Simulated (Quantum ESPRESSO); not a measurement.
# TiS2 in Quantum ESPRESSO: a series of runs, part 3 of 3

Quantum ESPRESSO 7.5. Earlier steps stand in the parts before.

## Step 5: Work function, PBE

Contents of pw.in:

```
&CONTROL
  calculation = 'scf'
  prefix = 'pwscf'
  outdir = './tmp'
  pseudo_dir = './pseudo'
  tprnfor = .true.
  disk_io = 'low'
/
&SYSTEM
  ibrav = 0
  celldm(1) = 8
  nat = 6
  ntyp = 2
  ecutwfc = 84
  nbnd = 33
  occupations = 'smearing'
  smearing = 'fd'
  degauss = 0.00367493
/
&ELECTRONS
  conv_thr = 6d-09
  electron_maxstep = 150
  mixing_beta = 0.3
  mixing_mode = 'local-TF'
/
ATOMIC_SPECIES
S     32.0600 S.upf
Ti    47.8670 Ti.upf
CELL_PARAMETERS alat
  0.8059683274103  -0.0000000000000   0.0000000000000
 -0.4029841637049   0.6979890461828   0.0000000000000
  0.0000000000000   0.0000000000000   5.5611096611253
ATOMIC_POSITIONS crystal
S      0.6666666667    0.3333333334    0.3185727939
Ti     0.0000000000    0.0000000000    0.3790485293
S      0.3333333333    0.6666666666    0.4395242646
S      0.6666666667    0.3333333334    0.5604757354
Ti     0.0000000000    0.0000000000    0.6209514707
S      0.3333333333    0.6666666666    0.6814272061
K_POINTS automatic
9 9 1 0 0 0
```

Contents of pp_density.in:

```
&INPUTPP
  prefix = 'pwscf'
  outdir = './tmp'
  filplot = 'density.dat'
  plot_num = 0
/
&PLOT
  nfile = 1
  filepp(1) = 'density.dat'
  iflag = 3
  output_format = 6
  fileout = 'density.cube'
/
```

Contents of pp_potential.in:

```
&INPUTPP
  prefix = 'pwscf'
  outdir = './tmp'
  filplot = 'potential.dat'
  plot_num = 11
/
&PLOT
  nfile = 1
  filepp(1) = 'potential.dat'
  iflag = 3
  output_format = 6
  fileout = 'potential.cube'
/
```

Contents of pp_elf.in:

```
&INPUTPP
  prefix = 'pwscf'
  outdir = './tmp'
  filplot = 'elf.dat'
  plot_num = 8
/
&PLOT
  nfile = 1
  filepp(1) = 'elf.dat'
  iflag = 3
  output_format = 6
  fileout = 'elf.cube'
/
```

Potentials or basis: PseudoDojo 0.4.1 SR PBE standard.

The run is started by

```console
> OMP_NUM_THREADS=1 mpirun -n 2 pw.x -nk 2 -in pw.in > pw.out
> OMP_NUM_THREADS=1 mpirun -n 1 pp.x -in pp_density.in > pp_density.out
> OMP_NUM_THREADS=1 mpirun -n 1 pp.x -in pp_potential.in > pp_potential.out
> OMP_NUM_THREADS=1 mpirun -n 1 pp.x -in pp_elf.in > pp_elf.out
```

pw.out:

```text
This program is part of the open-source Quantum ESPRESSO suite
     for quantum simulation of materials; please cite
         "P. Giannozzi et al., J. Phys.:Condens. Matter 21 395502 (2009);
         "P. Giannozzi et al., J. Phys.:Condens. Matter 29 465901 (2017);
         "P. Giannozzi et al., J. Chem. Phys. 152 154105 (2020);
     in publications or presentations arising from this work. More details at

     Message from routine setup:
     using ibrav=0 with symmetry is DISCOURAGED, use correct ibrav instead

     K-points division:     npool     =       2
     Subspace diagonalization in iterative solution of the eigenvalue problem:
     a serial algorithm will be used

     G-vector sticks info
     --------------------
     sticks:   dense  smooth     PW     G-vecs:    dense   smooth      PW
     Sum         955     955    283               166621   166621   25501

     Using Slab Decomposition

     bravais-lattice index     =            0
     lattice parameter (alat)  =       8.0000  a.u.
     unit-cell volume          =    1601.7621 (a.u.)^3
     number of atoms/cell      =            6
     number of atomic types    =            2
     number of electrons       =        48.00
     number of Kohn-Sham states=           33
     kinetic-energy cutoff     =      84.0000  Ry
     charge density cutoff     =     336.0000  Ry
     scf convergence threshold =      6.0E-09
     mixing beta               =       0.3000
     number of iterations used =            8  local-TF  mixing
     Exchange-correlation= PBE
                           (   1   4   3   4   0   0   0)

     celldm(1)=   8.000000  celldm(2)=   0.000000  celldm(3)=   0.000000
     celldm(4)=   0.000000  celldm(5)=   0.000000  celldm(6)=   0.000000

     crystal axes: (cart. coord. in units of alat)
               a(1) = (   0.805968  -0.000000   0.000000 )
               a(2) = (  -0.402984   0.697989   0.000000 )
               a(3) = (   0.000000   0.000000   5.561110 )

     reciprocal axes: (cart. coord. in units 2 pi/alat)
               b(1) = (  1.240744  0.716344 -0.000000 )
               b(2) = (  0.000000  1.432687 -0.000000 )
               b(3) = ( -0.000000 -0.000000  0.179820 )

     PseudoPot. # 1 for S  read from file:
     S.upf
     Pseudo is Norm-conserving + core correction, Zval =  6.0
     Generated using ONCVPSP code by D. R. Hamann
     Using radial grid of 1146 points,  6 beta functions with:
                l(1) =   0
[... 28 lines left out ...]
         2        Ti     tau(   2) = (   0.0000000   0.0000000   2.1079304  )
         3        S      tau(   3) = (   0.0000000   0.4653260   2.4442426  )
         4        S      tau(   4) = (   0.4029842   0.2326630   3.1168670  )
         5        Ti     tau(   5) = (   0.0000000   0.0000000   3.4531792  )
         6        S      tau(   6) = (   0.0000000   0.4653260   3.7894914  )

     number of k points=    12  Fermi-Dirac smearing, width (Ry)=  0.0037
                       cart. coord. in units 2pi/alat
        k(    1) = (   0.0000000   0.0000000   0.0000000), wk =   0.0246914
        k(    2) = (   0.0000000   0.1591875   0.0000000), wk =   0.1481481
        k(    3) = (   0.0000000   0.3183749   0.0000000), wk =   0.1481481
        k(    4) = (   0.0000000   0.4775624   0.0000000), wk =   0.1481481
        k(    5) = (   0.0000000   0.6367499   0.0000000), wk =   0.1481481
        k(    6) = (   0.1378604   0.2387812   0.0000000), wk =   0.1481481
        k(    7) = (   0.1378604   0.3979687   0.0000000), wk =   0.2962963
        k(    8) = (   0.1378604   0.5571561   0.0000000), wk =   0.2962963
        k(    9) = (   0.1378604   0.7163436   0.0000000), wk =   0.1481481
        k(   10) = (   0.2757208   0.4775624   0.0000000), wk =   0.1481481
        k(   11) = (   0.2757208   0.6367499   0.0000000), wk =   0.2962963
        k(   12) = (   0.4135812   0.7163436   0.0000000), wk =   0.0493827

     Dense  grid:   166621 G-vectors     FFT dimensions: (  40,  40, 270)

     Initial potential from superposition of free atoms

     starting charge      47.9967, renormalised to      48.0000

     negative rho (up, down):  2.124E-05 0.000E+00
     Starting wfcs are   36 randomized atomic wfcs

     Self-consistent Calculation

     iteration #  1     ecut=    84.00 Ry     beta= 0.30
     Davidson diagonalization with overlap
     ethr =  1.00E-02,  avg # of iterations =  2.2

     negative rho (up, down):  8.283E-06 0.000E+00
[... 145 lines left out ...]
     iteration # 19     ecut=    84.00 Ry     beta= 0.30
     Davidson diagonalization with overlap
     ethr =  1.87E-11,  avg # of iterations =  1.2

     End of self-consistent calculation

          k = 0.0000 0.0000 0.0000 ( 20901 PWs)   bands (ev):

   -56.8990 -56.8990 -33.1341 -33.1340 -33.0869 -33.0869 -33.0869 -33.0869
   -12.8780 -12.6741 -11.6875 -11.4088  -4.2229  -3.4584  -1.9772  -1.9772
    -1.9542  -1.9542  -1.1023   0.0423   0.7339   0.7339   0.8222   0.8222
     1.2485   1.2485   1.2571   1.2571   1.7918   2.1323   4.3096   4.3096
     4.4580
[... 83 lines left out ...]
   -56.8857 -56.8857 -33.1750 -33.1750 -33.1749 -33.1749 -33.1057 -33.1056
   -11.1111 -11.1111 -11.0339 -11.0339  -3.5134  -3.5134  -3.3872  -3.3104
    -3.3104  -3.1433  -2.0283  -1.7316  -1.7316  -1.7011  -1.5088  -1.5088
     1.9268   1.9359   2.3132   2.3132   2.4753   2.4753   3.8712   3.8712
     4.2120

     the Fermi energy is     0.7775 ev

!    total energy              =    -326.28718204 Ry
     estimated scf accuracy    <          9.3E-10 Ry
     smearing contrib. (-TS)   =      -0.00068280 Ry
     internal energy E=F+TS    =    -326.28649924 Ry

     The total energy is F=E-TS. E is the sum of the following terms:
     one-electron contribution =   -1952.21172333 Ry
     hartree contribution      =     979.50473153 Ry
     xc contribution           =     -60.21886347 Ry
     ewald contribution        =     706.63935601 Ry

     convergence has been achieved in  19 iterations

     Forces acting on atoms (cartesian axes, Ry/au):

     atom    1 type  1   force =     0.00000000    0.00000000    0.00045463
     atom    2 type  2   force =     0.00000000    0.00000000    0.00000048
     atom    3 type  1   force =     0.00000000   -0.00000000   -0.00597463
     atom    4 type  1   force =     0.00000000    0.00000000    0.00597463
     atom    5 type  2   force =    -0.00000000   -0.00000000   -0.00000048
     atom    6 type  1   force =     0.00000000   -0.00000000   -0.00045463

     Total force =     0.008474     Total SCF correction =     0.000062

=------------------------------------------------------------------------------=
   JOB DONE.
=------------------------------------------------------------------------------=
```

It took 2.7 min on 2 MPI ranks of Intel Xeon Platinum 8488C (Sapphire Rapids), shared host; peak memory 0.7 GiB.

Results:

| Item | Value |
| --- | --- |
| Free energy | -4439.3633 eV |
| Largest force | 0.154 eV/Å |
| Band gap on the k mesh | none (metal or under the smearing width) |
| Work function of the upper face | 5.82 eV |
| Work function of the lower face | 5.82 eV |

Forces on the atoms (eV/Å):
```
S    0.000  0.000  0.012
Ti   0.000  0.000  0.000
S    0.000  0.000 -0.154
S    0.000  0.000  0.154
Ti   0.000  0.000  0.000
S    0.000  0.000 -0.012
```

## Step 6: Overview

```tsv
potentials or basis	cutoff (eV)	gap on the mesh (eV)	largest force (eV/Å)	work function (eV)
GBRV 1.5 PBE	612	none	0.15	5.83
JTH 2.0 PBE	612	none	0.13	5.82
PseudoDojo 0.4 SR PBE stringent	1225	none	0.15	5.82
PseudoDojo 0.4.1 SR PBE standard	1143	none	0.15	5.82
```

Alike in all rows: task work function; level PBE; no spin polarisation; cell as given; k mesh 9 × 9 × 1; smearing fermi-dirac 0.05 eV.

Total energies depend on the potentials used, so only differences within one code and one set of settings carry meaning.
